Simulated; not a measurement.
# Al2Ru: elastic constants

The task, for Al2Ru: relax the cell, tighten the relaxation for response calculations and compute the elastic constants.

Program: an electronic-structure code. Level of theory: DFT PBE, scalar-relativistic, plane waves, PAW. These are calculated values, not measurements.

## Step 1: The system as given

Symmetry: Fddd, No. 70, orthorhombic system. Conventional cell: a = 4.705 Å, b = 7.980 Å, c = 8.783 Å, α = 90.00°, β = 90.00°, γ = 90.00°. Around Al (site symmetry 2) lie 5 Ru at 2.57 to 2.72 Å and 5 Al at 2.60 to 2.73 Å. Ru (site symmetry 222) has 10 Al at 2.57 to 2.72 Å as nearest neighbours.

Coordinates:

```
Al Ru
1.0
     0.00000    3.98984    4.39153
     2.35247    0.00000    4.39153
     2.35247    3.98984    0.00000
Al Ru
4 2
Direct
  0.07906 0.42094 0.07906
  0.42094 0.07906 0.42094
  0.17094 0.82906 0.17094
  0.82906 0.17094 0.82906
  0.75000 0.75000 0.75000
  0.50000 0.50000 0.50000
```

Source of the structure: the Materials Project (structure only).

## Step 2: Quick check of gap, pressure and forces

Contents of input.yaml:

```yaml
crystal:
  lattice:
    - [0.0, 3.9898374997, 4.3915250777]
    - [2.3524746913, 0.0, 4.3915250777]
    - [2.3524746913, 3.9898374997, 0.0]
  atoms:
    - { symbol: Al, position: [0.07906103, 0.42093897, 0.07906103] }
    - { symbol: Al, position: [0.42093897, 0.07906103, 0.42093897] }
    - { symbol: Al, position: [0.17093897, 0.82906103, 0.17093897] }
    - { symbol: Al, position: [0.82906103, 0.17093897, 0.82906103] }
    - { symbol: Ru, position: [0.75, 0.75, 0.75] }
    - { symbol: Ru, position: [0.5, 0.5, 0.5] }
basis:
  ecutwfc: 420
kpoints:
  mp_grid: { grid: [6, 6, 6] }
hamiltonian:
  xc: pbe
scf:
  occupations: { method: gaussian, width: 0.1 }
output:
  forces: true
  stress: true
  eigenvalues: true
```

Command:

```sh
$ dft run input.yaml --threads 2 --pin off --max-ram 5120MiB --backend cpu --events-out ev --progress --plain --runs-dir out
```

Standard output, cut to the lines that bear on the results:

```text
[...]
SCF converged after 6 iterations
Free energy (F): -13911.525846 eV
[...]
E sigma→0 (E₀):  -13911.525543 eV
Entropy (-TS):   -0.000606 eV (-0.101 meV/atom)
Fermi energy:    14.206977 eV
[...]
--- Forces (eV/Å), atoms counted from 1 ---
  atom   1  Al     0.00000000     0.02572212     0.00000000
  atom   2  Al     0.00000000    -0.02572212     0.00000000
  atom   3  Al     0.00000000    -0.02572212     0.00000000
  atom   4  Al     0.00000000     0.02572212     0.00000000
  atom   5  Ru     0.00000000     0.00000000     0.00000000
  atom   6  Ru     0.00000000     0.00000000     0.00000000
[...]
--- Stress (GPa, compression-positive) ---
        3.785666       0.000000       0.000000
        0.000000       4.012599       0.000000
        0.000000       0.000000       3.820027
  P = ⅓ Tr σ = 3.8728 GPa (38.728 kbar)
--- Band table (eV; the first three rows and the last of 46) ---
[...]
```

Wall time 5.3 s (2 threads of Intel Xeon at 2.70GHz, shared host); peak memory 0.42 GiB.

Read-out: pressure 3.9 GPa, largest force 0.03 eV/Å, gap on this mesh 0.09 eV. The gap decides the next run's mesh: 10×10×10 points and a smearing of 0.01 eV.

## Step 3: Full relaxation

Edit input.yaml of step 2 so:

```diff
@@ -15,3 +15,3 @@
 kpoints:
-  mp_grid: { grid: [6, 6, 6] }
+  mp_grid: { grid: [10, 10, 10] }
 hamiltonian:
@@ -19,3 +19,3 @@
 scf:
-  occupations: { method: gaussian, width: 0.1 }
+  occupations: { method: gaussian, width: 0.01 }
 output:
@@ -24 +24,10 @@
   eigenvalues: true
+  write_density: true
+  write_potential: true
+  elf: true
+  volumetric_format: npy
+relax:
+  adjacent_minimum: "off"
+  f_tol: 0.005
+  max_steps: 80
+  cell: { stress_tol: 0.05 }
```

Command:

```sh
$ dft run input.yaml --threads 2 --pin off --max-ram 5120MiB --backend cpu --events-out ev --progress --plain --runs-dir out
```

Standard output:

```text
Warning: RAYON_NUM_THREADS=2 ignored (pool sized by the plan → 2); use --threads N
Engine: dft, x86_64-unknown-linux-gnu
Pseudopotentials: kind: paw
Pseudopotential: Al, paw, valence charge 3, recommended cutoff 420 eV (normal), Al.paw
Pseudopotential: Ru, paw, valence charge 16, recommended cutoff 420 eV (normal), Ru.paw
Functional definition: PBE
  parameter kappa = 0.804
  parameter beta = 0.06672455060314922
  exchange = pbe_x(kappa = kappa, mu = beta*pi^2/3)
  correlation = pbe_c(beta = beta)
Crystal: 6 atoms, lattice volume = 82.438 Å³
Basis set: ecut = 420 eV, 1625 PW (Γ), exchange–correlation on 80×72×64 points (8 copies of the dense FFT grid, shifted against one another)
Bands: 28, of which v1, the nominal top of the filled ones, is band 22 counted from 1 (21 counted from 0)
Symmetry: 8 space group operations
Space group: Fddd (ITA 70), of the structure as read, at distance tolerance 4.4e-5 Å
k-points: 171 of 1000
Non-local potential: Al, projectors of the file, l = 0: 2, l = 1: 2, l = 2: 1
Non-local potential: Ru, projectors of the file, l = 0: 3, l = 1: 2, l = 2: 2, l = 3: 1
PAW form: soft (Blöchl's): semilocal exchange-correlation on the pseudo side does not see the compensation charge
PAW one-centre angular grid: Al, 110 points (default); XC on 64 Gauss nodes
PAW one-centre angular grid: Ru, 590 points (default); XC on 64 Gauss nodes
Initial density: superposition of atomic densities (neutral atoms: chi_scale 0, normalization atom), corrected by the library's trained network
Initial wavefunctions: pseudopotential atomic-orbital guess
Functional: x = pbe(κ = 0.804, μ = 0.2195149727645171), c = pbe(β = 0.06672455060314922)
SCF iter   1: F=—  HF=-13911.526245 eV  |F-HF|=—  |Δ(HF+E_count)|=         —  Δρ=3.78e-3  dr2=1.03e-2  ethr=1.77e-3  ⟨swp⟩=7.1  Hψ=22701  notcnv=0
preconditioner: auto → none  [insulator: Δε(μ)=0.137 eV  Ē_g=6.522 eV  σ=0.010 eV  W_gap=1.00  n_scr=16 (ndim 8)  ℏωp=21.6 eV  f_vac=0.000  D(μ)=0.00/eV (n_scr^D=0)  ε∞_Penn≈12.0]
SCF iter   2: F=—  HF=-13911.525364 eV  |F-HF|=—  |Δ(HF+E_count)|=   8.81e-4  Δρ=1.60e-3  dr2=8.99e-4  ethr=2.34e-5  ⟨swp⟩=2.3  Hψ=9408  notcnv=0  defer=250
SCF iter   3: F=—  HF=-13911.525626 eV  |F-HF|=—  |Δ(HF+E_count)|=   2.61e-4  Δρ=4.15e-4  dr2=4.43e-5  ethr=2.04e-6  ⟨swp⟩=2.4  Hψ=7722  notcnv=0  defer=250
SCF iter   4: F=—  HF=-13911.525622 eV  |F-HF|=—  |Δ(HF+E_count)|=   3.58e-6  Δρ=2.51e-5  dr2=3.99e-7  ethr=1.01e-7  ⟨swp⟩=2.1  Hψ=7095  notcnv=0  defer=250
iter 5 did not close the SCF: its close was put off for the readings that it lacked (scf_convergence_deferred on its scf_iter line)
SCF iter   5: F=-13911.525622 eV  HF=-13911.525622 eV  |F-HF|=1.66e-9  |Δ(HF+E_count)|=   4.52e-8  Δρ=6.34e-6  dr2=1.44e-8  ethr=9.07e-10  ⟨swp⟩=2.3  Hψ=7143  notcnv=0  defer=250
SCF iter   6: F=-13911.525622 eV  HF=-13911.525622 eV  |F-HF|=2.96e-10  |Δ(HF+E_count)|=   2.27e-9  Δρ=1.14e-6  dr2=5.71e-10  ethr=3.26e-11  ⟨swp⟩=8.6  Hψ=29000  notcnv=0
SCF 1 converged in 6 iterations: F = -13911.525622 eV  dr2 = 5.71e-10
relax step   1: F+E_penalty+E_count = -13911.52562223 eV  Δ(F+E_penalty+E_count) = +0.000e0 eV  max|allowed force component| = 2.832e-2 eV/Å  Δτ_max = 0.0000 Å  P = +3.870 GPa  Ω = 82.438 Å³  (6 SCF iters, dr2 threshold 1.00e-7 eV, accepted)
Crystal: 6 atoms, lattice volume = 84.605 Å³
Basis set: ecut = 420 eV, 1641 PW (Γ), exchange–correlation on 80×72×64 points (8 copies of the dense FFT grid, shifted against one another)
Initial density: handed on by an earlier stage of this run
Initial wavefunctions: those handed on with the density
iter 1 solved again at ethr=3.80e-5 eV; its pass at ethr=3.10e-3 eV (dr2=1.67e-2 eV) is discarded
SCF iter   1: F=—  HF=-13911.549179 eV  |F-HF|=—  |Δ(HF+E_count)|=         —  Δρ=3.66e-3  dr2=1.91e-2  ethr=3.80e-5  ⟨swp⟩=2.1  Hψ=27125  notcnv=0
preconditioner: auto → none  [insulator: Δε(μ)=0.036 eV  Ē_g=6.373 eV  σ=0.010 eV  W_gap=0.99  n_scr=16 (ndim 8)  ℏωp=21.4 eV  f_vac=0.000  D(μ)=0.01/eV (n_scr^D=0)  ε∞_Penn≈12.2]
SCF iter   2: F=—  HF=-13911.545986 eV  |F-HF|=—  |Δ(HF+E_count)|=   3.19e-3  Δρ=9.25e-4  dr2=8.28e-4  ethr=3.80e-5  ⟨swp⟩=2.1  Hψ=7001  notcnv=0
SCF iter   3: F=—  HF=-13911.545769 eV  |F-HF|=—  |Δ(HF+E_count)|=   2.17e-4  Δρ=2.31e-4  dr2=3.74e-5  ethr=1.88e-6  ⟨swp⟩=2.3  Hψ=6230  notcnv=0
SCF iter   4: F=—  HF=-13911.545719 eV  |F-HF|=—  |Δ(HF+E_count)|=   4.97e-5  Δρ=3.00e-5  dr2=3.92e-7  ethr=8.50e-8  ⟨swp⟩=2.6  Hψ=7148  notcnv=0
iter 5 did not close the SCF: its close was put off for the readings that it lacked (scf_convergence_deferred on its scf_iter line)
SCF iter   5: F=-13911.545719 eV  HF=-13911.545719 eV  |F-HF|=3.27e-9  |Δ(HF+E_count)|=   5.52e-8  Δρ=5.01e-6  dr2=1.02e-8  ethr=8.90e-10  ⟨swp⟩=2.2  Hψ=8536  notcnv=0
SCF iter   6: F=-13911.545719 eV  HF=-13911.545719 eV  |F-HF|=5.82e-11  |Δ(HF+E_count)|=  3.42e-10  Δρ=1.14e-6  dr2=4.67e-10  ethr=2.31e-11  ⟨swp⟩=4.8  Hψ=24811  notcnv=0
SCF 2 converged in 6 iterations: F = -13911.545719 eV  dr2 = 4.67e-10
relax step   2: F+E_penalty+E_count = -13911.54571886 eV  Δ(F+E_penalty+E_count) = -2.010e-2 eV  max|allowed force component| = 4.801e-3 eV/Å  Δτ_max = 0.0010 Å  P = -0.668 GPa  Ω = 84.605 Å³  energy of the carried Pulay correction = -9.047e-4 eV  (6 SCF iters, dr2 threshold 6.00e-7 eV, accepted)
Crystal: 6 atoms, lattice volume = 84.277 Å³
Basis set: ecut = 420 eV, 1633 PW (Γ), exchange–correlation on 80×72×64 points (8 copies of the dense FFT grid, shifted against one another)
iter 1 solved again at ethr=1.10e-6 eV; its pass at ethr=3.10e-3 eV (dr2=4.85e-4 eV) is discarded
SCF iter   1: F=—  HF=-13911.546698 eV  |F-HF|=—  |Δ(HF+E_count)|=         —  Δρ=5.67e-4  dr2=4.65e-4  ethr=1.10e-6  ⟨swp⟩=2.0  Hψ=22925  notcnv=0
preconditioner: auto → none  [insulator: Δε(μ)=0.096 eV  Ē_g=6.392 eV  σ=0.010 eV  W_gap=1.00  n_scr=16 (ndim 8)  ℏωp=21.4 eV  f_vac=0.000  D(μ)=0.00/eV (n_scr^D=0)  ε∞_Penn≈12.2]
SCF iter   2: F=—  HF=-13911.546581 eV  |F-HF|=—  |Δ(HF+E_count)|=   1.16e-4  Δρ=1.41e-4  dr2=1.96e-5  ethr=1.06e-6  ⟨swp⟩=2.2  Hψ=5955  notcnv=0
SCF iter   3: F=—  HF=-13911.546576 eV  |F-HF|=—  |Δ(HF+E_count)|=   4.95e-6  Δρ=3.54e-5  dr2=8.12e-7  ethr=4.45e-8  ⟨swp⟩=2.0  Hψ=6208  notcnv=0
iter 4 did not close the SCF: its close was put off for the readings that it lacked (scf_convergence_deferred on its scf_iter line)
SCF iter   4: F=-13911.546576 eV  HF=-13911.546576 eV  |F-HF|=9.82e-10  |Δ(HF+E_count)|=   2.19e-7  Δρ=3.95e-6  dr2=6.13e-9  ethr=1.84e-9  ⟨swp⟩=2.6  Hψ=7225  notcnv=0
iter 5 did not close the SCF: its close was put off for the readings that it lacked (scf_convergence_deferred on its scf_iter line)
SCF iter   5: F=-13911.546576 eV  HF=-13911.546576 eV  |F-HF|=6.00e-11  |Δ(HF+E_count)|=   1.17e-9  Δρ=7.28e-7  dr2=2.17e-10  ethr=1.39e-11  ⟨swp⟩=2.1  Hψ=8397  notcnv=0
SCF iter   6: F=-13911.546576 eV  HF=-13911.546576 eV  |F-HF|=0.00e0  |Δ(HF+E_count)|=  9.09e-12  Δρ=1.59e-7  dr2=8.26e-12  ethr=1.00e-12  ⟨swp⟩=3.9  Hψ=21551  notcnv=0
SCF 3 converged in 6 iterations: F = -13911.546576 eV  dr2 = 8.26e-12
relax step   3: F+E_penalty+E_count = -13911.54657608 eV  Δ(F+E_penalty+E_count) = -8.572e-4 eV  max|allowed force component| = 3.342e-3 eV/Å  Δτ_max = 0.0006 Å  P = -0.024 GPa  Ω = 84.277 Å³  energy of the carried Pulay correction = -7.693e-4 eV  (6 SCF iters, dr2 threshold 6.00e-7 eV, accepted)
Initial wavefunctions: pseudopotential atomic-orbital guess (no wavefunctions were taken with the density)
iter 1 solved again at ethr=1.16e-7 eV; its pass at ethr=3.10e-3 eV (dr2=5.11e-5 eV) is discarded
SCF iter   1: F=—  HF=-13911.547438 eV  |F-HF|=—  |Δ(HF+E_count)|=         —  Δρ=3.86e-5  dr2=1.80e-7  ethr=1.16e-7  ⟨swp⟩=3.0  Hψ=34972  notcnv=0
preconditioner: auto → none  [insulator: Δε(μ)=0.088 eV  Ē_g=6.393 eV  σ=0.010 eV  W_gap=1.00  n_scr=16 (ndim 8)  ℏωp=21.4 eV  f_vac=0.000  D(μ)=0.00/eV (n_scr^D=0)  ε∞_Penn≈12.2]
SCF iter   2: F=—  HF=-13911.547400 eV  |F-HF|=—  |Δ(HF+E_count)|=   3.81e-5  Δρ=1.86e-5  dr2=3.33e-8  ethr=4.10e-10  ⟨swp⟩=2.3  Hψ=8181  notcnv=0
SCF iter   3: F=—  HF=-13911.547400 eV  |F-HF|=—  |Δ(HF+E_count)|=   1.43e-7  Δρ=3.28e-6  dr2=1.50e-9  ethr=7.56e-11  ⟨swp⟩=2.3  Hψ=8633  notcnv=0
iter 4 did not close the SCF: its close was put off for the readings that it lacked (scf_convergence_deferred on its scf_iter line)
SCF iter   4: F=-13911.547400 eV  HF=-13911.547400 eV  |F-HF|=4.37e-11  |Δ(HF+E_count)|=   5.26e-9  Δρ=3.59e-7  dr2=3.06e-11  ethr=3.40e-12  ⟨swp⟩=2.0  Hψ=8495  notcnv=0
iter 5 did not close the SCF: its close was put off for the readings that it lacked (scf_convergence_deferred on its scf_iter line)
SCF iter   5: F=-13911.547400 eV  HF=-13911.547400 eV  |F-HF|=5.46e-12  |Δ(HF+E_count)|=  4.73e-11  Δρ=2.60e-8  dr2=9.95e-13  ethr=1.00e-12  ⟨swp⟩=1.0  Hψ=4788  notcnv=0
iter 6 did not close the SCF: its close was put off for the readings that it lacked (scf_convergence_deferred on its scf_iter line)
SCF iter   6: F=-13911.547400 eV  HF=-13911.547400 eV  |F-HF|=5.46e-12  |Δ(HF+E_count)|=  1.82e-12  Δρ=7.39e-9  dr2=5.75e-14  ethr=1.00e-12  ⟨swp⟩=1.0  Hψ=4788  notcnv=0
iter 7 did not close the SCF: its close was put off for the readings that it lacked (scf_convergence_deferred on its scf_iter line)
SCF iter   7: F=-13911.547400 eV  HF=-13911.547400 eV  |F-HF|=7.28e-12  |Δ(HF+E_count)|=    0.00e0  Δρ=1.75e-9  dr2=3.48e-15  ethr=1.00e-12  ⟨swp⟩=1.0  Hψ=4788  notcnv=0
SCF iter   8: F=-13911.547400 eV  HF=-13911.547400 eV  |F-HF|=3.64e-12  |Δ(HF+E_count)|=  1.82e-12  Δρ=1.78e-10  dr2=1.63e-17  ethr=1.00e-12  ⟨swp⟩=2.0  Hψ=13885  notcnv=0
SCF 4 converged in 8 iterations: F = -13911.547400 eV  dr2 = 1.63e-17
relax step   4: F+E_penalty+E_count = -13911.54740009 eV  Δ(F+E_penalty+E_count) = -8.240e-4 eV  max|allowed force component| = 3.299e-3 eV/Å  Δτ_max = 0.0000 Å  P = -0.014 GPa  Ω = 84.277 Å³  stress off target by 2.61e-2 GPa  SCF on the basis re-selected at this cell (its energy is not comparable with the rows above)  (8 SCF iters)
basis re-selected at this cell: Δ(F+E_penalty+E_count) = -8.240e-4 eV, ΔP = +0.011 GPa vs the last step (what re-selecting the basis moved, of the pressure what is left beyond the Pulay correction that the steps carried, after the strain that the cell walked since its last selection, with what the two solves' SCF thresholds leave and, on support functions, any second-order correction that the steps lacked; it is no measure of the basis error at this ecutwfc). This SCF's stress stands 2.61e-2 GPa from its target on what of the cell is left free (relax.cell.stress_tol is 5.00e-2 GPa) and its largest allowed force component is 3.30e-3 eV/Å (relax.f_tol is 5.00e-3 eV/Å): within both
SCF converged after 8 iterations
Free energy (F): -13911.547400 eV
Harris-Foulkes:  -13911.547400 eV  (|F-HF|=3.64e-12)
Internal energy: -13911.547400 eV  (E = F + TS)
E sigma→0 (E₀):  -13911.547400 eV
Fermi energy:    13.842683 eV
--- Per-component energies (eV) ---
  E_band       = -300.785205
  E_kinetic    = 1130.734556
  E_local      = -4243.147261  (includes V_loc(G=0)·N_el)
  E_nonlocal   = 728.508852
  E_hartree    = 1571.732655
  E_xc         = -544.554321
  E_vxc        = -600.171599  (∫ρ·V_xc dr)
  E_paw        = -8792.773609  (= ΣΔE_a)
  E_vpaw       = -460.174688  (= ΣTr[D̂ρ^β])
  E_aug_tail   = -0.000373  (compensation charges beyond the density's cutoff)
  E_ewald      = -3762.047899
  E_smearing   = -0.000000  (= −TS)
  E_closure    = 0.000000  (closes the sum)
  Σ components = -13911.547400   (vs F -13911.547400, Δ=0.00e0)
--- Forces (eV/Å), atoms counted from 1 ---
  atom   1  Al     0.00000000     0.00329881     0.00000000
  atom   2  Al     0.00000000    -0.00329881     0.00000000
  atom   3  Al     0.00000000    -0.00329881     0.00000000
  atom   4  Al     0.00000000     0.00329881     0.00000000
  atom   5  Ru    -0.00000000     0.00000000     0.00000000
  atom   6  Ru     0.00000000     0.00000000     0.00000000
  max |Σ_I F_I| component: 0.00e0 eV/Å
--- Stress (GPa, compression-positive) ---
       -0.026123       0.000000       0.000000
        0.000000      -0.003142       0.000000
        0.000000       0.000000      -0.011262
  P = ⅓ Tr σ = -0.0135 GPa (-0.135 kbar)
--- Band table (eV; the first three rows and the last of 171) ---
  k-point 0: bands = ["-58.7431", "-58.7319", "-28.8702", "-28.7924", "-28.7878", "-28.7385", "-28.7280", "-28.7261", "2.9194", "7.6971", "9.2634", "9.2958", "9.7868", "10.2150", "10.4248", "10.5067", "10.6247", "10.9411", "11.8589", "12.5787", "12.5923", "13.7992", "15.4548", "16.0617", "16.1150", "16.3159", "16.5114", "17.1669"]
  k-point 1: bands = ["-58.7429", "-58.7321", "-28.8693", "-28.7980", "-28.7831", "-28.7391", "-28.7282", "-28.7259", "3.0356", "7.6988", "8.8783", "9.3091", "9.5292", "10.4367", "10.5038", "10.6310", "10.8091", "10.9809", "11.7705", "12.5112", "12.6014", "13.3060", "15.3337", "15.5322", "16.0107", "16.2535", "16.5176", "17.4295"]
  k-point 2: bands = ["-58.7423", "-58.7327", "-28.8666", "-28.8058", "-28.7780", "-28.7402", "-28.7288", "-28.7251", "3.3789", "7.6573", "8.2667", "9.0579", "9.5273", "10.3522", "10.4526", "10.8136", "10.9921", "11.4666", "11.7011", "12.2598", "12.4718", "12.6816", "14.6690", "15.3785", "15.8673", "16.0054", "17.0130", "17.7107"]
  k-point 170: bands = ["-58.7375", "-58.7375", "-28.8326", "-28.8326", "-28.7711", "-28.7711", "-28.7194", "-28.7194", "4.8214", "4.8214", "8.7592", "8.7592", "10.1639", "10.1639", "10.4261", "10.4261", "11.4915", "11.4915", "12.2693", "12.2693", "12.4825", "12.4825", "15.9961", "15.9961", "16.1973", "16.1973", "17.3807", "17.3807"]
--- Relaxed structure (3 steps of the walk, 3 accepted, 1 SCFs on fresh bases) ---
  F+E_penalty+E_count = -13911.54740009 eV   max|allowed force component| = 3.299e-3 eV/Å   (the final SCF, on the basis selected at the relaxed cell)
  cell:  # Å, volume = 84.2775 Å³
    - [0.0, 4.026316397921962, 4.417703284549401]
    - [2.3690657547068463, 0.0, 4.417703284549401]
    - [2.3690657547068463, 4.026316397921962, 0.0]
  atoms:
    - { symbol: Al, position: [0.07901166480324473, 0.4209883351967552, 0.07901166480324476] }
    - { symbol: Al, position: [0.42098833519675516, 0.07901166480324476, 0.42098833519675516] }
    - { symbol: Al, position: [0.17098833519675521, 0.8290116648032446, 0.17098833519675533] }
    - { symbol: Al, position: [0.8290116648032446, 0.17098833519675533, 0.8290116648032446] }
    - { symbol: Ru, position: [0.75, 0.75, 0.75] }
    - { symbol: Ru, position: [0.49999999999999994, 0.49999999999999994, 0.5] }
```

It took 64 s on 2 threads of Intel Xeon at 2.70GHz, shared host; peak memory 0.63 GiB.

Relaxation path:

```csv
step,energy from step 1 (eV/cell),largest force component (eV/Å),pressure (GPa),volume (Å³)
1,0.0000,0.0283,3.87,82.44
2,-0.0201,0.0048,-0.67,84.61
3,-0.0210,0.0033,-0.02,84.28
4,-0.0218,0.0033,-0.01,84.28
```

Step 1 is the start. Step 4 repeats the geometry before it on a plane-wave basis chosen anew for that cell, so its energy need not be comparable with the rows above.

Lengths and angles in the start's conventional setting:

|  | before | after | change |
| --- | --- | --- | --- |
| a (Å) | 4.705 | 4.738 | +0.7 % |
| b (Å) | 7.980 | 8.053 | +0.9 % |
| c (Å) | 8.783 | 8.835 | +0.6 % |
| volume (Å³/atom) | 13.74 | 14.05 | +2.2 % |
| shortest distance (Å) | 2.570 | 2.586 | +0.6 % |
| space group (0.01 Å) | Fddd | Fddd | same |

The run keeps the 8 symmetry operations of the start, so it could not have lowered the symmetry.

The maps below are laid out on this run's own conventional cell (a, b, c = 4.738, 8.053, 8.835 Å).

Density in a lattice plane of the grid's cell (edges 8.05 and 8.84 Å, at 0.000 of the third edge), which holds Al and Ru.

Ten even steps from '0' (0.06 e/Å³) to '9' (10.08 e/Å³):
```
0000000001474100000000
0000000000010000000000
0000000000000000000000
0000000000000000000000
0000000000000000000000
0000000000000000000000
0000000000000000000000
1000000000000000000000
7410000000000000000014
9820000000000000000028
7410000000000000000014
1000000000000000000000
0000000000000000000000
0000000000000000000000
0000000000000000000000
0000000000000000000000
0000000000000000000000
0000000000010000000000
0000000001474100000000
0000000002898200000000
```
Columns run along the first of these edges and rows up along the second, over one cell in 22 and 20 even steps from the bottom left corner. Atoms in the plane (fractional): Al at (0.17, 0.00), Al at (0.67, 0.50), Al at (0.33, 0.50), Al at (0.83, 0.00), Ru at (0.00, 0.50), Ru at (0.50, 0.00).

ELF in the same plane.

Ten even steps from ' ' (0.04) to '@' (0.64):
```
****--    ::##**--**@@@@@@**--**##::    --**
--++##%%%%%%##**==::==**==::==**##%%%%%%##++
--==%%@@@@##++==++++++++++++++==++##@@@@%%==
++**%%@@##++--==**%%%%%%%%%%**==--++##@@%%**
%%%%%%##++====++##%%%%%%%%%%##++====++##%%%%
%%%%%%**==--++##@@%%**++**%%@@##++--==**%%%%
==++++++==++##@@@@%%==--==%%@@@@##++==++++++
**==::==**##%%%%%%##++--++##%%%%%%##**==::==
@@@@**--**##::    --******--    ::##**--**@@
..@@@@==##**  ..  ..**##**..  ..  **##==@@@@
@@@@**--**##::    --******--    ::##**--**@@
**==::==**##%%%%%%##++--++##%%%%%%##**==::==
++++++++==++##@@@@%%==--==%%@@@@##++==++++++
%%%%%%**==--++##@@%%**++**%%@@##++--==**%%%%
%%%%%%##++====++##%%%%%%%%%%##++====++##%%%%
++**%%@@##++--==**%%%%%%%%%%**==--++##@@%%**
--==%%@@@@##++==++++++==++++++==++##@@@@%%==
--++##%%%%%%##**==::==**==::==**##%%%%%%##++
****--    ::##**--**@@@@@@**--**##::    --**
##**..  ..  **##==@@@@..@@@@==##**  ..  ..**
```
Columns run along the first of these edges and rows up along the second, over one cell in 22 and 20 even steps from the bottom left corner. Atoms in the plane (fractional): Al at (0.17, 0.00), Al at (0.67, 0.50), Al at (0.33, 0.50), Al at (0.83, 0.00), Ru at (0.00, 0.50), Ru at (0.50, 0.00).

Both are smooth fields of the valence electrons: close to the nuclei they are not physical.

Outside the cores ELF peaks at 0.69 on the Al–Ru line, 1.1 Å from Al; 0.69 beside Al, off the lines to its neighbours, 1.1 Å from Al; 0.58 on the Al–Al line, 1.1 Å from Al.

[end of part 1 of 3]
